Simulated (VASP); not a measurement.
**Rb2O in VASP: one cell, several levels of theory**

Aim: gap, levels, forces and stress of Rb2O in the database structure, under +4.0 % strain along z alone at fixed geometry. Runs: PBE, r2SCAN. The results are then set beside those of the unnamed code for the same cell.

Program: VASP 6.6.1. PAW datasets, plane waves. No spin polarisation and no zero-point or thermal motion.

## (1) Starting point

The cell comes from an earlier relaxation with r2SCAN in another program, then strained, with the atoms relaxed again.

The symmetry is R-3m (No. 166, trigonal); a = 4.766 Å, c = 12.178 Å in the conventional setting, 26.62 Å³ an atom. Rb has 4 O at 2.93–3.04 Å; O has 8 Rb at 2.93–3.04 Å.

As a file:

```cif
data_structure
_symmetry_space_group_name_H-M 'R-3m:H'
_symmetry_Int_Tables_number 166
_cell_length_a 4.7660
_cell_length_b 4.7660
_cell_length_c 12.1781
_cell_angle_alpha 90.000
_cell_angle_beta 90.000
_cell_angle_gamma 120.000
_cell_volume 239.57
loop_
_atom_site_label
_atom_site_type_symbol
_atom_site_symmetry_multiplicity
_atom_site_Wyckoff_symbol
_atom_site_fract_x
_atom_site_fract_y
_atom_site_fract_z
_atom_site_occupancy
Rb1 Rb 6 c 0.00000 0.00000 0.24996 1
O1 O 3 a 0.00000 0.00000 0.00000 1
```

## (2) Single point with PBE

The input, INCAR:

```
ENCUT = 520.000000
SIGMA = 0.020000
EDIFF = 1.00e-07
GGA = PE
PREC = Accurate
IBRION = -1
ISIF = 2
ISMEAR = -1
NBANDS = 19
NELM = 120
NSW = 0
LASPH = .TRUE.
LCHARG = .TRUE.
LELF = .TRUE.
LWAVE = .FALSE.
LREAL = .FALSE.
```

The input, KPOINTS:

```
KPOINTS created by Atomic Simulation Environment
0
Gamma
6 6 6
0 0 0
```

The input, KPOINTS_OPT:

```
special points
9
Reciprocal
0.0000000000 0.0000000000 0.0000000000 1
0.5000000000 0.5000000000 0.5000000000 1
0.7505819632 0.2494180368 0.5000000000 1
0.5000000000 -0.2494180368 0.2494180368 1
0.5000000000 0.0000000000 0.0000000000 1
0.3747090184 -0.3747090184 0.0000000000 1
0.6252909816 0.0000000000 0.3747090184 1
0.5000000000 0.0000000000 0.5000000000 1
0.0000000000 0.5000000000 0.5000000000 1
```

The input, POSCAR:

```
Rb O
 1.0000000000000000
     2.3830235500192969    1.3758392880888588    4.0593731471999996
    -2.3830235500192969    1.3758392880888588    4.0593731471999996
     0.0000000000000000   -2.7516785761777176    4.0593731471999996
 Rb  O
   2   1
Cartesian
 -0.0000000000000000  0.0000000000000000  3.0440470320628754
 -0.0000000000000001  0.0000000000000000  9.1340724095371275
  0.0000000000000000  0.0000000000000000  0.0000000000000000
```

Potentials: the recommended PBE PAW datasets, 24 valence electrons in the neutral cell.

Launch:

```console
$ mpirun -np 1 vasp_std
```

Standard output, without the iteration lines:

```text
POSCAR found type information on POSCAR RbO
 POSCAR found :  2 types and       3 ions
 LDA part: xc-table for (Slater+PW92), standard interpolation
 POSCAR, INCAR and KPOINTS ok, starting setup
 FFT: planning ... GRIDC
 FFT: planning ... GRID_SOFT
 FFT: planning ... GRID
 WAVECAR not read
 entering main loop
 Start KPOINTS_OPT (optional k-point list driver)
k-point batch [1-9\9]
```

OSZICAR:

```text
N       E                     dE             d eps       ncg     rms          rms(c)
DAV:   1     0.125433108510E+03    0.12543E+03   -0.11246E+04  1216   0.112E+03
DAV:   2    -0.841535485679E+01   -0.13385E+03   -0.13021E+03  1805   0.224E+02
DAV:   3    -0.143236525883E+02   -0.59083E+01   -0.58953E+01  1547   0.474E+01
DAV:   4    -0.144148873382E+02   -0.91235E-01   -0.91176E-01  1893   0.453E+00
DAV:   5    -0.144155085035E+02   -0.62117E-03   -0.62115E-03  1506   0.454E-01    0.108E+01
DAV:   6    -0.100173005837E+02    0.43982E+01   -0.30164E+01  1303   0.213E+01    0.828E+00
DAV:   7    -0.969043867084E+01    0.32686E+00   -0.25854E+00  1348   0.704E+00    0.313E+00
DAV:   8    -0.954986414778E+01    0.14057E+00   -0.59462E-01  1500   0.382E+00    0.100E+00
DAV:   9    -0.954617280947E+01    0.36913E-02   -0.97562E-02  1396   0.115E+00    0.347E-01
DAV:  10    -0.955163148797E+01   -0.54587E-02   -0.20581E-02  1285   0.646E-01    0.171E-01
DAV:  11    -0.955205712305E+01   -0.42564E-03   -0.19373E-02  1466   0.404E-01    0.190E-01
DAV:  12    -0.955142699726E+01    0.63013E-03   -0.82491E-03  1345   0.299E-01    0.459E-02
DAV:  13    -0.955138135830E+01    0.45639E-04   -0.53453E-04  1443   0.925E-02    0.161E-02
DAV:  14    -0.955139113740E+01   -0.97791E-05   -0.79468E-05  1339   0.357E-02    0.135E-02
DAV:  15    -0.955138892887E+01    0.22085E-05   -0.38969E-05  1468   0.209E-02    0.368E-03
DAV:  16    -0.955138885124E+01    0.77633E-07   -0.54584E-06  1528   0.807E-03    0.187E-03
DAV:  17    -0.955138875016E+01    0.10109E-06   -0.30462E-07  1182   0.236E-03    0.682E-04
DAV:  18    -0.955138873756E+01    0.12595E-07   -0.76613E-08   886   0.117E-03
   1 F= -.95513887E+01 E0= -.95513887E+01  d E =-.370015E-10
       N       E                     dE             ncg
DAV:   1     0.372694198371E+03   -0.67617E+04      342
DAV:   2    -0.707641897213E+03   -0.10803E+04      421
DAV:   3    -0.788620782568E+03   -0.80979E+02      566
DAV:   4    -0.789752767194E+03   -0.11320E+01      473
DAV:   5    -0.789766523581E+03   -0.13756E-01      510
DAV:   6    -0.789766665219E+03   -0.14164E-03      489
DAV:   7    -0.789766666999E+03   -0.17796E-05      502
DAV:   8    -0.789766667024E+03   -0.25290E-07      377
```

The lines after F= are the extra pass for the points of KPOINTS_OPT, at fixed density; their E is not a total energy.

Parts of OUTCAR:

```text
k-points           NKPTS =     32   k-points in BZ     NKDIM =     32   number of bands    NBANDS=     19

   NELECT =      24.0000    total number of electrons

   dimension x,y,z NGX =    36 NGY =   36 NGZ =   36
   dimension x,y,z NGXF=    72 NGYF=   72 NGZF=   72

  energy-cutoff  :      520.00
  volume of cell :       79.86
      direct lattice vectors                 reciprocal lattice vectors
     2.383023550  1.375839288  4.059373147     0.209817482  0.121138180  0.082114484
    -2.383023550  1.375839288  4.059373147    -0.209817482  0.121138180  0.082114484
     0.000000000 -2.751678576  4.059373147     0.000000000 -0.242276359  0.082114484

 k-points in reciprocal lattice and weights: KPOINTS created by Atomic Simulation Env
   0.00000000  0.00000000  0.00000000       0.005
   0.16666667  0.00000000  0.00000000       0.028
   0.33333333  0.00000000  0.00000000       0.028
   0.50000000 -0.00000000  0.00000000       0.014
   0.16666667  0.16666667  0.00000000       0.028
   0.33333333  0.16666667  0.00000000       0.056
   0.50000000  0.16666667  0.00000000       0.056
  -0.33333333  0.16666667  0.00000000       0.056
[... 24 more k-points ...]

 E-fermi :   1.3444

 k-point     1 :       0.0000    0.0000    0.0000
  band No.  band energies     occupation
      1     -25.9594      2.00000
      2     -25.5274      2.00000
      3     -13.4529      2.00000
      4     -10.3547      2.00000
      5     -10.2615      2.00000
      6     -10.2615      2.00000
      7      -9.3965      2.00000
      8      -9.3965      2.00000
      9      -9.3667      2.00000
     10       0.2847      2.00000
     11       0.3402      2.00000
     12       0.3402      2.00000
     13       2.2873      0.00000
     14       5.4171      0.00000
     15       5.4171      0.00000
     16       6.5852      0.00000
     17       6.9070      0.00000
     18       6.9070      0.00000
     19      12.1445      0.00000

 k-point     2 :       0.1667    0.0000    0.0000
  band No.  band energies     occupation
      1     -25.9290      2.00000
      2     -25.5550      2.00000
      3     -13.4928      2.00000
      4     -10.3097      2.00000
      5     -10.2395      2.00000
      6     -10.2194      2.00000
      7      -9.4729      2.00000
      8      -9.4547      2.00000
      9      -9.4225      2.00000
     10       0.2954      2.00000
     11       0.3791      2.00000
     12       0.4282      2.00000
     13       2.9536      0.00000
     14       5.6279      0.00000
     15       5.6840      0.00000
     16       6.4254      0.00000
     17       6.9120      0.00000
     18       7.1454      0.00000
     19      11.7236      0.00000

 k-point     3 :       0.3333    0.0000    0.0000
  band No.  band energies     occupation
      1     -25.8470      2.00000
      2     -25.6313      2.00000
      3     -13.5760      2.00000
      4     -10.1692      2.00000
      5     -10.1292      2.00000
      6     -10.0943      2.00000
      7      -9.6661      2.00000
      8      -9.6660      2.00000
      9      -9.5571      2.00000
     10       0.4665      2.00000
     11       0.5624      2.00000
     12       0.6107      2.00000
     13       3.9838      0.00000
     14       6.1882      0.00000
     15       6.2503      0.00000
     16       6.3743      0.00000
     17       7.6482      0.00000
     18       7.8263      0.00000
     19       9.9949      0.00000

 k-point     4 :       0.5000   -0.0000    0.0000
  band No.  band energies     occupation
      1     -25.7387      2.00000
      2     -25.7367      2.00000
      3     -13.6191      2.00000
      4     -10.0217      2.00000
      5      -9.9366      2.00000
      6      -9.9165      2.00000
      7      -9.9041      2.00000
      8      -9.8898      2.00000
      9      -9.6946      2.00000
     10       0.6172      2.00000
     11       0.6613      2.00000
     12       0.7054      2.00000
     13       4.3178      0.00000
     14       6.5961      0.00000
     15       6.6442      0.00000
     16       6.9078      0.00000
     17       8.5376      0.00000
     18       8.6771      0.00000
     19       8.9233      0.00000

[... the tables of k-points 5 to 32 left out ...]

  Total        0.2702091      0.2702091      0.1630570      0.0000000      0.0000000      0.0000000
  in kB        5.4213106      5.4213106      3.2714771      0.0000000      0.0000000      0.0000000
  external PRESSURE =       4.7046994 kB  Pullay stress =       0.0000000 kB

 POSITION                                       TOTAL-FORCE (eV/Angst)
 -----------------------------------------------------------------------------------
      0.00000      0.00000      3.04405         0.000000     -0.000000     -0.000589
      0.00000      0.00000      9.13407         0.000000     -0.000000      0.000589
      0.00000      0.00000      0.00000         0.000000      0.000000     -0.000000
 -----------------------------------------------------------------------------------
    total drift:                                0.000000     -0.000000      0.000000

  FREE ENERGIE OF THE ION-ELECTRON SYSTEM (eV)
  ---------------------------------------------------
  free  energy   TOTEN  =        -9.5513887376 eV

  energy  without entropy=       -9.5513887375  energy(sigma->0) =       -9.55138874
```

Hardware: 1 MPI rank of Intel Xeon Platinum 8488C, shared host.

The levels at the points of KPOINTS_OPT are read from vasprun.xml.

Near the gap, in eV above the top of the last filled band v; c is the band after it:

| point | v−1 | v | c | c+1 |
| --- | --- | --- | --- | --- |
| Γ | -0.59 | -0.59 | 1.36 | 4.49 |
| T | -0.26 | -0.26 | 3.46 | 5.55 |
| H_2 | -0.30 | -0.04 | 3.00 | 5.18 |
| H_0 | -0.30 | -0.04 | 3.00 | 5.18 |
| L | -0.27 | -0.22 | 3.39 | 5.67 |
| S_0 | -0.11 | -0.08 | 2.92 | 5.33 |
| S_2 | -0.11 | -0.08 | 2.92 | 5.33 |

The PBE gap is 1.36 eV and indirect (F to Γ), with 1.95 eV as the least direct one. Pressure: 0.47 GPa; the forces vanish within 0.01 eV/Å.

The maps below are laid out on this run's own conventional cell (a, b, c = 4.766, 4.766, 12.178 Å).

Density in a lattice plane of the grid's cell (edges 4.77 and 12.18 Å, at 0.000 of the third edge), which holds Rb and O.

Values in e/Å³, 12 rows by 6 columns:
```
0.32 0.12 0.06 0.11 0.06 0.12
0.58 0.18 0.03 0.03 0.03 0.18
2.02 1.25 0.06 0.04 0.06 1.25
0.61 0.18 0.06 0.10 0.06 0.18
0.01 0.02 0.06 0.13 0.06 0.02
0.00 0.01 0.03 0.05 0.03 0.01
0.01 0.02 0.06 0.13 0.06 0.02
0.61 0.18 0.06 0.10 0.06 0.18
2.02 1.25 0.06 0.04 0.06 1.25
0.58 0.18 0.03 0.03 0.03 0.18
0.32 0.12 0.06 0.11 0.06 0.12
7.95 0.81 0.06 0.05 0.06 0.81
```
Columns run along the first of these edges and rows up along the second, over one cell in 6 and 12 even steps from the bottom left corner. Atoms in the plane (fractional): Rb at (0.00, 0.25), Rb at (0.00, 0.75), O at (0.00, 0.00).

ELF in the same plane.

Values, 12 rows by 6 columns:
```
0.60 0.38 0.06 0.40 0.06 0.38
0.72 0.42 0.01 0.06 0.01 0.42
0.37 0.86 0.07 0.19 0.07 0.86
0.83 0.40 0.06 0.12 0.06 0.40
0.01 0.01 0.06 0.11 0.06 0.01
0.01 0.01 0.01 0.02 0.01 0.01
0.01 0.01 0.06 0.11 0.06 0.01
0.83 0.40 0.06 0.12 0.06 0.40
0.37 0.86 0.07 0.19 0.07 0.86
0.72 0.42 0.01 0.06 0.01 0.42
0.60 0.38 0.06 0.40 0.06 0.38
0.33 0.79 0.07 0.02 0.07 0.79
```
Columns run along the first of these edges and rows up along the second, over one cell in 6 and 12 even steps from the bottom left corner. Atoms in the plane (fractional): Rb at (0.00, 0.25), Rb at (0.00, 0.75), O at (0.00, 0.00).

Both are smooth fields of the valence electrons: close to the nuclei they are not physical.

Maxima of ELF outside the ion cores: 0.83 in the shell around O, 0.6 Å from O.

## (3) Single point with r2SCAN

The input, INCAR:

```
ENCUT = 520.000000
SIGMA = 0.010000
EDIFF = 1.00e-07
ALGO = Normal
METAGGA = R2SCAN
PREC = Accurate
IBRION = -1
ISIF = 2
ISMEAR = 0
NBANDS = 19
NELM = 120
NSW = 0
LASPH = .TRUE.
LCHARG = .TRUE.
LELF = .TRUE.
LWAVE = .FALSE.
LREAL = .FALSE.
```

KPOINTS is that of step 2.

KPOINTS_OPT is that of step 2.

POSCAR is that of step 2.

Launch:

```console
$ mpirun -np 1 vasp_std
```

Standard output, without the iteration lines:

```text
POSCAR found type information on POSCAR RbO
 POSCAR found :  2 types and       3 ions
 -----------------------------------------------------------------------------
|                                                                             |
|                                                                             |
|     You enforced a specific xc type in the INCAR file but a different       |
|     I HOPE YOU KNOW WHAT YOU ARE DOING!                                     |
|                                                                             |
 -----------------------------------------------------------------------------

 LDA part: xc-table for (None), standard interpolation
 POSCAR, INCAR and KPOINTS ok, starting setup
 FFT: planning ... GRIDC
 FFT: planning ... GRID_SOFT
 FFT: planning ... GRID
 WAVECAR not read
 entering main loop
 Start KPOINTS_OPT (optional k-point list driver)
k-point batch [1-9\9]
```

OSZICAR:

```text
N       E                     dE             d eps       ncg     rms          rms(c)
DAV:   1     0.928445655332E+02    0.92845E+02   -0.11486E+04  1216   0.115E+03
DAV:   2    -0.438221881874E+02   -0.13667E+03   -0.13264E+03  1808   0.230E+02
DAV:   3    -0.500724321667E+02   -0.62502E+01   -0.62341E+01  1691   0.496E+01
DAV:   4    -0.501698892145E+02   -0.97457E-01   -0.97378E-01  1896   0.461E+00
DAV:   5    -0.501703656058E+02   -0.47639E-03   -0.47636E-03  1581   0.433E-01    0.969E+00
DAV:   6    -0.369654269237E+02    0.13205E+02   -0.16884E+01  1424   0.196E+01    0.512E+00
DAV:   7    -0.370518921178E+02   -0.86465E-01   -0.80938E-01  1595   0.574E+00    0.302E+00
DAV:   8    -0.370366537646E+02    0.15238E-01   -0.47477E-01  1288   0.433E+00    0.975E-01
DAV:   9    -0.370327373255E+02    0.39164E-02   -0.40601E-01  1408   0.207E+00    0.709E-01
DAV:  10    -0.370339608703E+02   -0.12235E-02   -0.27663E-01  1378   0.166E+00    0.672E-01
DAV:  11    -0.370239488541E+02    0.10012E-01   -0.46826E-02  1345   0.784E-01    0.160E-01
DAV:  12    -0.370234025222E+02    0.54633E-03   -0.62911E-03  1343   0.306E-01    0.479E-02
DAV:  13    -0.370234188269E+02   -0.16305E-04   -0.77637E-04  1327   0.115E-01    0.304E-02
DAV:  14    -0.370234119303E+02    0.68966E-05   -0.33265E-04  1458   0.587E-02    0.219E-02
DAV:  15    -0.370234063480E+02    0.55822E-05   -0.19946E-05  1415   0.199E-02    0.117E-02
DAV:  16    -0.370234033434E+02    0.30046E-05   -0.19118E-05  1372   0.146E-02    0.543E-04
DAV:  17    -0.370234031642E+02    0.17918E-06   -0.47351E-07  1460   0.370E-03    0.667E-04
DAV:  18    -0.370234031663E+02   -0.20427E-08   -0.49098E-08   734   0.895E-04
   1 F= -.37023403E+02 E0= -.37023403E+02  d E =-.785735E-12
       N       E                     dE             ncg
DAV:   1     0.272951186187E+03   -0.68615E+04      342
DAV:   2    -0.848110323118E+03   -0.11211E+04      418
DAV:   3    -0.930174458422E+03   -0.82064E+02      566
DAV:   4    -0.931236626055E+03   -0.10622E+01      464
DAV:   5    -0.931248658013E+03   -0.12032E-01      507
DAV:   6    -0.931248765061E+03   -0.10705E-03      473
DAV:   7    -0.931248769720E+03   -0.46593E-05      518
DAV:   8    -0.931248769745E+03   -0.24194E-07      377
```

Parts of OUTCAR:

```text
k-points           NKPTS =     32   k-points in BZ     NKDIM =     32   number of bands    NBANDS=     19

   NELECT =      24.0000    total number of electrons

   dimension x,y,z NGX =    36 NGY =   36 NGZ =   36
   dimension x,y,z NGXF=    72 NGYF=   72 NGZF=   72

  energy-cutoff  :      520.00
  volume of cell :       79.86
      direct lattice vectors                 reciprocal lattice vectors
     2.383023550  1.375839288  4.059373147     0.209817482  0.121138180  0.082114484
    -2.383023550  1.375839288  4.059373147    -0.209817482  0.121138180  0.082114484
     0.000000000 -2.751678576  4.059373147     0.000000000 -0.242276359  0.082114484

 k-points in reciprocal lattice and weights: KPOINTS created by Atomic Simulation Env
   0.00000000  0.00000000  0.00000000       0.005
   0.16666667  0.00000000  0.00000000       0.028
   0.33333333  0.00000000  0.00000000       0.028
   0.50000000 -0.00000000  0.00000000       0.014
   0.16666667  0.16666667  0.00000000       0.028
   0.33333333  0.16666667  0.00000000       0.056
   0.50000000  0.16666667  0.00000000       0.056
  -0.33333333  0.16666667  0.00000000       0.056
[... 24 more k-points ...]

 E-fermi :   0.7543

 k-point     1 :       0.0000    0.0000    0.0000
  band No.  band energies     occupation
      1     -27.1352      2.00000
      2     -26.6924      2.00000
      3     -14.6187      2.00000
      4     -10.9833      2.00000
      5     -10.8867      2.00000
      6     -10.8867      2.00000
      7     -10.0196      2.00000
      8     -10.0196      2.00000
      9      -9.9926      2.00000
     10       0.0754      2.00000
     11       0.1312      2.00000
     12       0.1312      2.00000
     13       2.4140      0.00000
     14       5.6736      0.00000
     15       5.6736      0.00000
     16       6.7923      0.00000
     17       7.1358      0.00000
     18       7.1358      0.00000
     19      12.3544      0.00000

 k-point     2 :       0.1667    0.0000    0.0000
  band No.  band energies     occupation
      1     -27.1040      2.00000
      2     -26.7207      2.00000
      3     -14.6556      2.00000
      4     -10.9373      2.00000
      5     -10.8641      2.00000
      6     -10.8441      2.00000
      7     -10.0956      2.00000
      8     -10.0795      2.00000
      9     -10.0485      2.00000
     10       0.1054      2.00000
     11       0.1686      2.00000
     12       0.2178      2.00000
     13       3.0479      0.00000
     14       5.8728      0.00000
     15       5.9384      0.00000
     16       6.6384      0.00000
     17       7.1503      0.00000
     18       7.3922      0.00000
     19      12.1229      0.00000

 k-point     3 :       0.3333    0.0000    0.0000
  band No.  band energies     occupation
      1     -27.0199      2.00000
      2     -26.7988      2.00000
      3     -14.7323      2.00000
      4     -10.7946      2.00000
      5     -10.7532      2.00000
      6     -10.7177      2.00000
      7     -10.2907      2.00000
      8     -10.2881      2.00000
      9     -10.1868      2.00000
     10       0.2783      2.00000
     11       0.3485      2.00000
     12       0.3973      2.00000
     13       3.9829      0.00000
     14       6.4091      0.00000
     15       6.5536      0.00000
     16       6.6191      0.00000
     17       7.9484      0.00000
     18       8.1234      0.00000
     19      10.4543      0.00000

 k-point     4 :       0.5000   -0.0000    0.0000
  band No.  band energies     occupation
      1     -26.9091      2.00000
      2     -26.9066      2.00000
      3     -14.7720      2.00000
      4     -10.6417      2.00000
      5     -10.5608      2.00000
      6     -10.5422      2.00000
      7     -10.5253      2.00000
      8     -10.5132      2.00000
      9     -10.3287      2.00000
     10       0.4200      2.00000
     11       0.4484      2.00000
     12       0.4904      2.00000
     13       4.2472      0.00000
     14       6.8313      0.00000
     15       7.0159      0.00000
     16       7.1342      0.00000
     17       8.9052      0.00000
     18       9.0430      0.00000
     19       9.2822      0.00000

[... the tables of k-points 5 to 32 left out ...]

  Total       -0.3743757     -0.3743757     -0.5188019      0.0000000     -0.0000000      0.0000000
  in kB       -7.5112459     -7.5112459    -10.4089240      0.0000000     -0.0000000      0.0000000
  external PRESSURE =      -8.4771386 kB  Pullay stress =       0.0000000 kB

 POSITION                                       TOTAL-FORCE (eV/Angst)
 -----------------------------------------------------------------------------------
      0.00000      0.00000      3.04405         0.000000      0.000000     -0.000074
      0.00000      0.00000      9.13407         0.000000     -0.000000      0.000074
      0.00000      0.00000      0.00000        -0.000000     -0.000000      0.000000
 -----------------------------------------------------------------------------------
    total drift:                                0.000000     -0.000000      0.000000

  FREE ENERGIE OF THE ION-ELECTRON SYSTEM (eV)
  ---------------------------------------------------
  free  energy   TOTEN  =       -37.0234031663 eV

  energy  without entropy=      -37.0234031663  energy(sigma->0) =      -37.02340317
```

Hardware: 1 MPI rank of Intel Xeon Platinum 8488C, shared host.

The levels at the points of KPOINTS_OPT are read from vasprun.xml.

Levels at the named points, in eV from the top of band v (v: the last filled band by count, c: the next):

| point | v−1 | v | c | c+1 |
| --- | --- | --- | --- | --- |
| Γ | -0.58 | -0.58 | 1.70 | 4.96 |
| T | -0.26 | -0.26 | 3.61 | 6.14 |
| H_2 | -0.27 | -0.03 | 3.13 | 5.73 |
| H_0 | -0.27 | -0.03 | 3.13 | 5.73 |
| L | -0.26 | -0.22 | 3.54 | 6.12 |
| S_0 | -0.10 | -0.08 | 3.07 | 5.90 |
| S_2 | -0.10 | -0.08 | 3.07 | 5.90 |

The r2SCAN gap is 1.70 eV and indirect (F to Γ), with 2.28 eV as the least direct one. Pressure: -0.85 GPa; the forces vanish within 0.01 eV/Å.

## (4) Results

| level | gap (eV) | pressure (GPa) | unnamed code: gap (eV) | unnamed code: pressure (GPa) |
| --- | --- | --- | --- | --- |
| PBE | 1.36 | 0.47 | 1.36 | 0.38 |
| r2SCAN | 1.70 | -0.85 | 1.70 | -0.95 |

In words: The gap spans 1.36 eV (PBE) to 1.70 eV (r2SCAN). The pressure is highest with PBE (0.5 GPa) and lowest with r2SCAN (-0.8 GPa), which orders the cells that they would relax to. The two programs agree on the gap within 0.02 eV, far less than the spread between functionals. Each program uses its own PAW datasets and cutoff.

Wall times with 3 atoms in the input: PBE single point, 49 s; r2SCAN single point, 2.6 min. They ran on one MPI rank of Intel Xeon Platinum 8488C. This isn't a like-for-like benchmark. The machines were shared with other jobs, which can slow a run.
